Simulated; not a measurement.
# RbCl (Pm-3m): settings compared

One crystal, RbCl, is run at these levels: PBEsol, r2SCAN0; tasks: relaxation of the atoms, electron localisation function.

Everything below comes from runs of the program. Logs are shortened: lines on timing, memory, paths and dates and some standing lists are left out, and cuts for length are marked.

### 1 The structure

The structure is cubic, space group Pm-3m (No. 221). Conventional cell: a = 3.936 Å, b = 3.936 Å, c = 3.936 Å, α = 90.00°, β = 90.00°, γ = 90.00°. Rb (site symmetry m-3m) has 8 Cl at 3.41 Å as nearest neighbours. Cl (site symmetry m-3m) has 8 Rb at 3.41 Å as nearest neighbours.

Measurements of this composition are mostly on another form, of space group No. 225.

### 2 Relaxation of the atoms, PBEsol (atoms moved at random, drawn with an rms of 0.15 Å)

Input file input.yaml:

```yaml
crystal:
  lattice:
    - [3.93597051, 0.0, 0.0]
    - [0.0, 3.93597051, 0.0]
    - [0.0, 0.0, 3.93597051]
  atoms:
    - { symbol: Rb, position: [0.008142, 0.017462, -0.012291] }
    - { symbol: Cl, position: [0.52061, 0.493316, 0.501264] }
hamiltonian:
  xc: pbesol
  pseudopotentials: { kind: paw, core: large }
kpoints:
  mp_grid: { grid: [5, 5, 5] }
scf:
  occupations: { method: methfessel_paxton, width: 0.15 }
output:
  forces: true
  stress: true
  write_density: true
  write_potential: true
  elf: true
  volumetric_format: npy
relax:
  f_tol: 0.01
  max_steps: 40
basis:
  ecutrho_ratio: 8
```

Potentials or basis: built-in PAW.

Run with:

```console
$ dft run input.yaml --threads 1 --pin off --max-ram 2560MiB --backend cpu --events-out ev --progress --plain --runs-dir out
```

Standard output:

```text
Warning: of Rb the run reads no dataset of the core that `hamiltonian.pseudopotentials.core` asks for: this build lists none beside the file that it uses, or the input names that file
Warning: output.stress: scf.convergence.dr2_threshold = 1e-7 eV (the SCF's general default) is looser than the 2e-10 eV advised for a printed stress (1e-10 eV for each atom of the cell: 2). What an SCF threshold leaves in a stress goes as its square root, and in the free energy as the threshold itself, and one threshold admits the most on a small cell: of the crystals measured, under no hybrid functional and no lock of the moments, on runs that ended without the residual-converged pass, on stresses that held no estimate of that error, the worst erred by over 100 MPa in a component at 1e-7 eV an atom and by under 5 at 1e-10. Every solve of this run answers to scf.convergence.dr2_threshold, and the tensor of one is reported: a single SCF on the reported geometry and on this run's grids (its basis.xc_grid and basis.ecutrho_ratio typed), with scf.convergence.dr2_threshold at 2e-10 eV or tighter, prints it and tightens no other solve. Else set scf.convergence.dr2_threshold to 2e-10 eV or tighter. The threshold is an SCF's pass mark: one that does not reach it within its budget of iterations ends unconverged, or closes short of it on a stop that the run arms, and scf.convergence.dr2_threshold's page says what that costs each kind of run
Warning: RAYON_NUM_THREADS=1 ignored (pool sized by the plan → 1); use --threads N
Engine: dft, aarch64-unknown-linux-gnu
Pseudopotentials: kind: paw
Pseudopotential: Rb, paw, valence charge 9, recommended cutoff 420 eV (normal), Rb.paw
Pseudopotential: Cl, paw, valence charge 7, recommended cutoff 420 eV (normal), Cl.paw
Functional definition: PBEsol
  exchange = pbesol_x
  correlation = pbesol_c
Crystal: 2 atoms, lattice volume = 60.976 Å³
Basis set: ecut = 420 eV, 1213 PW (Γ), exchange–correlation on 80×80×80 points (8 copies of the dense FFT grid, shifted against one another)
Bands: 12, of which v1, the nominal top of the filled ones, is band 8 counted from 1 (7 counted from 0)
Symmetry: 1 space group operations
Space group: P1 (ITA 1), of the structure as read, at distance tolerance 3.9e-5 Å
k-points: 63 of 125 (time reversal used)
Non-local potential: Rb, projectors of the file, l = 0: 3, l = 1: 2, l = 2: 2
Non-local potential: Cl, projectors of the file, l = 0: 2, l = 1: 2, l = 2: 2
PAW form: soft (Blöchl's): semilocal exchange-correlation on the pseudo side does not see the compensation charge
PAW frozen core: Rb, regenerated for the run's functional, and the local potential with it (the file was generated under x = pbe(κ = 0.804, μ = 0.2195149727645171), c = pbe(β = 0.06672455060314922))
PAW frozen core: Cl, regenerated for the run's functional, and the local potential with it (the file was generated under x = pbe(κ = 0.804, μ = 0.2195149727645171), c = pbe(β = 0.06672455060314922))
PAW one-centre angular grid: Rb, 110 points (default); XC on 64 Gauss nodes
PAW one-centre angular grid: Cl, 110 points (default); XC on 64 Gauss nodes
Initial density: superposition of atomic densities (neutral atoms: chi_scale 0, normalization atom), corrected by the library's trained network
Initial wavefunctions: pseudopotential atomic-orbital guess
Functional: x = pbesol(κ = 0.804, μ = 0.12345679012345678), c = pbesol(β = 0.046)
SCF iter   1: F=—  HF=-4281.607565 eV  |F-HF|=—  |Δ(HF+E_count)|=         —  Δρ=3.57e-3  dr2=1.25e-2  ethr=1.77e-3  ⟨swp⟩=8.3  Hψ=5278  notcnv=0
preconditioner: auto → none  [insulator: Δε(μ)=4.731 eV  Ē_g=13.769 eV  σ=0.150 eV  W_gap=1.00  n_scr=6 (ndim 8)  ℏωp=17.8 eV  f_vac=0.000  D(μ)=-0.00/eV (n_scr^D=0)  ε∞_Penn≈2.7]
SCF iter   2: F=—  HF=-4281.604524 eV  |F-HF|=—  |Δ(HF+E_count)|=   3.04e-3  S|Δr|=    0.00e0  Δρ=1.14e-3  dr2=5.55e-4  ethr=7.80e-5  ⟨swp⟩=2.0  Hψ=1605  notcnv=0
SCF iter   3: F=—  HF=-4281.604434 eV  |F-HF|=—  |Δ(HF+E_count)|=   8.95e-5  S|Δr|=    0.00e0  Δρ=4.87e-4  dr2=8.63e-5  ethr=3.47e-6  ⟨swp⟩=2.0  Hψ=973  notcnv=0
SCF iter   4: F=—  HF=-4281.604458 eV  |F-HF|=—  |Δ(HF+E_count)|=   2.34e-5  S|Δr|=    0.00e0  Δρ=8.60e-5  dr2=3.53e-6  ethr=5.39e-7  ⟨swp⟩=1.8  Hψ=1026  notcnv=0
SCF iter   5: F=-4281.604459 eV  HF=-4281.604459 eV  |F-HF|=4.42e-8  |Δ(HF+E_count)|=   1.13e-6  S|Δr|=    0.00e0  Δρ=7.91e-6  dr2=3.58e-8  ethr=1.56e-8  ⟨swp⟩=9.0  Hψ=4914  notcnv=0
SCF 1 converged in 5 iterations: F = -4281.604459 eV  dr2 = 3.58e-8
relax step   1: F+E_penalty+E_count = -4281.60445873 eV  Δ(F+E_penalty+E_count) = +0.000e0 eV  max|allowed force component| = 6.983e-2 eV/Å  Δτ_max = 0.0000 Å  (5 SCF iters, dr2 threshold 2.50e-6 eV, accepted)
Initial density: handed on by an earlier stage of this run
Initial wavefunctions: those handed on with the density
iter 1 solved again at ethr=2.61e-6 eV; its pass at ethr=3.10e-3 eV (dr2=4.18e-4 eV) is discarded
SCF iter   1: F=—  HF=-4281.607382 eV  |F-HF|=—  |Δ(HF+E_count)|=         —  Δρ=7.52e-4  dr2=4.43e-4  ethr=2.61e-6  ⟨swp⟩=2.0  Hψ=3671  notcnv=0
preconditioner: auto → none  [insulator: Δε(μ)=4.812 eV  Ē_g=13.808 eV  σ=0.150 eV  W_gap=1.00  n_scr=6 (ndim 8)  ℏωp=17.8 eV  f_vac=0.000  D(μ)=-0.00/eV (n_scr^D=0)  ε∞_Penn≈2.7]
SCF iter   2: F=—  HF=-4281.607239 eV  |F-HF|=—  |Δ(HF+E_count)|=   1.43e-4  S|Δr|=    0.00e0  Δρ=2.87e-4  dr2=2.80e-5  ethr=2.61e-6  ⟨swp⟩=2.0  Hψ=945  notcnv=0
SCF iter   3: F=—  HF=-4281.607242 eV  |F-HF|=—  |Δ(HF+E_count)|=   2.81e-6  S|Δr|=    0.00e0  Δρ=9.64e-5  dr2=2.56e-6  ethr=1.75e-7  ⟨swp⟩=2.0  Hψ=1130  notcnv=0
SCF iter   4: F=-4281.607243 eV  HF=-4281.607243 eV  |F-HF|=6.64e-8  |Δ(HF+E_count)|=   7.00e-7  S|Δr|=    0.00e0  Δρ=1.54e-5  dr2=1.29e-7  ethr=1.91e-9  ⟨swp⟩=9.8  Hψ=4967  notcnv=0
SCF 2 converged in 4 iterations: F = -4281.607243 eV  dr2 = 1.29e-7
relax step   2: F+E_penalty+E_count = -4281.60724257 eV  Δ(F+E_penalty+E_count) = -2.784e-3 eV  max|allowed force component| = 4.725e-2 eV/Å  Δτ_max = 0.0188 Å  (4 SCF iters, dr2 threshold 3.05e-7 eV, accepted)
SCF iter   1: F=—  HF=-4281.610155 eV  |F-HF|=—  |Δ(HF+E_count)|=         —  Δρ=1.51e-3  dr2=1.76e-3  ethr=1.12e-4  ⟨swp⟩=4.3  Hψ=3055  notcnv=0
preconditioner: auto → none  [insulator: Δε(μ)=4.810 eV  Ē_g=13.811 eV  σ=0.150 eV  W_gap=1.00  n_scr=6 (ndim 8)  ℏωp=17.8 eV  f_vac=0.000  D(μ)=-0.00/eV (n_scr^D=0)  ε∞_Penn≈2.7]
SCF iter   2: F=—  HF=-4281.609641 eV  |F-HF|=—  |Δ(HF+E_count)|=   5.14e-4  S|Δr|=    0.00e0  Δρ=5.75e-4  dr2=1.17e-4  ethr=1.10e-5  ⟨swp⟩=2.1  Hψ=1510  notcnv=0
SCF iter   3: F=—  HF=-4281.609642 eV  |F-HF|=—  |Δ(HF+E_count)|=   8.75e-7  S|Δr|=    0.00e0  Δρ=1.91e-4  dr2=1.08e-5  ethr=7.33e-7  ⟨swp⟩=2.1  Hψ=1157  notcnv=0
SCF iter   4: F=—  HF=-4281.609645 eV  |F-HF|=—  |Δ(HF+E_count)|=   2.97e-6  S|Δr|=    0.00e0  Δρ=5.13e-5  dr2=2.04e-6  ethr=6.72e-8  ⟨swp⟩=3.0  Hψ=1244  notcnv=0
SCF iter   5: F=-4281.609644 eV  HF=-4281.609644 eV  |F-HF|=1.78e-8  |Δ(HF+E_count)|=   5.56e-7  S|Δr|=    0.00e0  Δρ=1.02e-5  dr2=2.41e-8  ethr=8.72e-10  ⟨swp⟩=8.0  Hψ=5063  notcnv=0
SCF 3 converged in 5 iterations: F = -4281.609644 eV  dr2 = 2.41e-8
relax step   3: F+E_penalty+E_count = -4281.60964433 eV  Δ(F+E_penalty+E_count) = -2.402e-3 eV  max|allowed force component| = 3.388e-3 eV/Å  Δτ_max = 0.0378 Å  (5 SCF iters, dr2 threshold 1.40e-7 eV, accepted)
iter 1 solved again at ethr=1.51e-10 eV; its pass at ethr=3.10e-3 eV (dr2=2.42e-8 eV) is discarded
SCF iter   1: F=—  HF=-4281.609644 eV  |F-HF|=—  |Δ(HF+E_count)|=         —  Δρ=1.02e-5  dr2=2.42e-8  ethr=1.51e-10  ⟨swp⟩=1.0  Hψ=3028  notcnv=0
preconditioner: auto → none  [insulator: Δε(μ)=4.811 eV  Ē_g=13.811 eV  σ=0.150 eV  W_gap=1.00  n_scr=6 (ndim 8)  ℏωp=17.8 eV  f_vac=0.000  D(μ)=-0.00/eV (n_scr^D=0)  ε∞_Penn≈2.7]
SCF iter   2: F=-4281.609644 eV  HF=-4281.609644 eV  |F-HF|=5.56e-9  |Δ(HF+E_count)|=   1.44e-7  S|Δr|=    0.00e0  Δρ=5.05e-6  dr2=6.34e-9  ethr=1.51e-10  ⟨swp⟩=7.9  Hψ=4018  notcnv=0
SCF 4 converged in 2 iterations: F = -4281.609644 eV  dr2 = 6.34e-9
relax step   4: F+E_penalty+E_count = -4281.60964434 eV  Δ(F+E_penalty+E_count) = -1.655e-9 eV  max|allowed force component| = 3.404e-3 eV/Å  Δτ_max = 0.0000 Å  (2 SCF iters, accepted)
NSCF: frozen V_eff on 63 k-points
the band table was solved once a step of the walk had ended and its energy, with any forces and stress, was formed, with the checks that follow a solve (5576 applications of the Hamiltonian). They found nothing against the state; the energy, forces and stress were not computed again (output.eigenvalues in the input reference)
SCF converged after 2 iterations
Stability not checked: this state was not tested for a lower state beside it, because cold or Methfessel-Paxton smearing, or corrected tetrahedra, fill the levels in a way that the test cannot read (fill_not_monotonic; see scf.lower_state_search)
Free energy (F): -4281.609644 eV
Harris-Foulkes:  -4281.609644 eV  (|F-HF|=5.56e-9)
Internal energy: -4281.609644 eV  (E = F + TS)
E sigma→0 (E₀):  -4281.609644 eV
Fermi energy:    4.905979 eV
Step filling:    the computed levels leave a gap of 4.8111 eV = 32.1 smearing widths at the electron count; against every level under it full and every level over it empty, smearing changes F+E_penalty+E_count by +4.73e-112 meV and its σ→0 estimate by -6.04e-110 meV
--- Per-component energies (eV) ---
  E_band       = -88.170362
  E_kinetic    = 354.043687
  E_local      = -713.931536  (includes V_loc(G=0)·N_el)
  E_nonlocal   = 203.465760
  E_hartree    = 181.102970
  E_xc         = -235.905916
  E_vxc        = -258.540905  (∫ρ·V_xc dr)
  E_paw        = -3211.043009  (= ΣΔE_a)
  E_vpaw       = -35.413318  (= ΣTr[D̂ρ^β])
  E_aug_tail   = 0.000003  (compensation charges beyond the density's cutoff)
  E_ewald      = -859.543706
  E_core_change = 0.202103  (= ΣΔE_core)
  E_smearing   = 0.000000  (= −TS)
  E_closure    = 0.000000  (closes the sum)
  Σ components = -4281.609644   (vs F -4281.609644, Δ=0.00e0)
--- Forces (eV/Å), atoms counted from 1 ---
  atom   1  Rb     0.00193613    -0.00342081     0.00209357
  atom   2  Cl    -0.00191956     0.00338810    -0.00207539
  max |Σ_I F_I| component: 3.27e-5 eV/Å
--- Stress (GPa, compression-positive) ---
       -0.682472      -0.000157       0.000096
       -0.000157      -0.682501      -0.000169
        0.000096      -0.000169      -0.682474
  P = ⅓ Tr σ = -0.6825 GPa (-6.825 kbar)
--- Band table (eV; the first three rows and the last of 63) ---
  k-point 0: bands = ["-21.9560", "-9.8372", "-5.8768", "-5.8768", "-5.8768", "2.4384", "2.4384", "2.4384", "7.3057", "8.6371", "8.6371", "13.4474"]
  k-point 1: bands = ["-21.9434", "-9.8440", "-5.9611", "-5.8522", "-5.8522", "1.8379", "2.4011", "2.4011", "8.2157", "8.9573", "9.4728", "13.2239"]
  k-point 2: bands = ["-21.9229", "-9.8601", "-6.0768", "-5.8117", "-5.8117", "1.0843", "2.3375", "2.3375", "9.7681", "9.9545", "10.7354", "12.5321"]
  k-point 62: bands = ["-21.9001", "-9.7362", "-6.1828", "-5.9779", "-5.9574", "1.4217", "1.9456", "2.1670", "10.0687", "10.4795", "10.6805", "11.8827"]
--- Relaxed structure (4 steps of the walk, 4 accepted, 0 SCFs on fresh bases) ---
  F+E_penalty+E_count = -4281.60964434 eV   max|allowed force component| = 3.404e-3 eV/Å
  atoms:
    - { symbol: Rb, position: [0.014031275066643612, 0.0059981834723709035, -0.005886238715633727] }
    - { symbol: Cl, position: [0.5147207249333563, 0.504779816527629, 0.49485923871563375] }
```

Wall time 15 s (1 thread of Arm Neoverse V1, shared host); peak memory 0.4 GiB.

Results:

| Property | Result |
| --- | --- |
| Free energy | -4281.6096 eV |
| Energy gained by relaxing | 2.6 meV/atom |
| Ionic steps | 4 |
| Pressure after relaxing | -0.7 GPa |
| Largest force after relaxing | 0.004 eV/Å |
| Band gap on the k mesh | 4.81 eV, indirect (least direct gap 4.87 eV) |

Forces on the atoms (eV/Å):
```
Rb   0.002 -0.003  0.002
Cl  -0.002  0.003 -0.002
```

The path:
| step | energy change (eV) | largest force (eV/Å) |
| --- | --- | --- |
| 1 | 0.0000 | 0.0887 |
| 2 | -0.0028 | 0.0596 |
| 3 | -0.0052 | 0.0044 |
| 4 | -0.0052 | 0.0045 |

Final structure:
```
CELL_PARAMETERS angstrom
3.93597 0.00000 0.00000
0.00000 3.93597 0.00000
0.00000 0.00000 3.93597
ATOMIC_POSITIONS crystal
Rb 0.01403 0.00600 0.99411
Cl 0.51472 0.50478 0.49486
```

Caveat: odd divisions of the mesh miss points on the zone boundary, where band edges often lie, so the gap on the mesh can be too wide; the PAW data sets come from PBE, with cores solved anew for the run's functional, which leaves a small shift of forces and pressure; the thresholds are loose for stress.

### 3 Electron localisation function, r2SCAN0

Input file input.yaml:

```yaml
crystal:
  lattice: { a: 3.93597051, b: 3.93597051, c: 3.93597051, alpha: 90.0, beta: 90.0, gamma: 90.0 }
  space_group: 221
  reduce_to_primitive: true
  atoms:
    - { symbol: Rb, wyckoff: "1a", position: [0.0, 0.0, 0.0] }
    - { symbol: Cl, wyckoff: "1b", position: [0.5, 0.5, 0.5] }
hamiltonian:
  xc: r2scan0
  pseudopotentials: { kind: paw, source: jth }
kpoints:
  mp_grid: { grid: [4, 4, 4] }
scf:
  occupations: { method: cold, width: 0.15 }
output:
  forces: true
  stress: true
  eigenvalues: true
  write_density: true
  write_potential: true
  elf: true
  volumetric_format: npy
```

Potentials or basis: JTH PAW.

Run with:

```console
$ dft run input.yaml --threads 1 --pin off --max-ram 2560MiB --backend cpu --events-out ev --progress --plain --runs-dir out
```

Run time: 53 s. Hardware: 1 thread of Arm Neoverse V1, shared host; peak memory 2.2 GiB.

The run converged. Its results:

```yaml
Free_energy: -4362.2468 eV
Pressure: -0.1 GPa
Band_gap_on_the_k_mesh: 7.46 eV, indirect (least direct gap 7.56 eV)
```

Levels at points of the mesh, in eV from the valence-band top:
```
              k point  band 5  band 6  band 7  band 8  band 9  band 10  band 11  band 12
   (0.00, 0.00, 0.00)   -9.07   -0.10   -0.10   -0.10    7.46     8.73     8.73    14.07
  (0.00, 0.00, -0.50)   -8.99   -1.63   -0.21   -0.21   10.25    10.86    10.91    12.34
 (0.00, -0.50, -0.50)   -8.94   -0.93   -0.93    0.00    8.71     9.57    11.68    11.68
(-0.50, -0.50, -0.50)   -9.41   -1.32   -1.32   -1.32   12.25    12.25    12.25    12.74
```

Caveat: the thresholds are loose for stress.
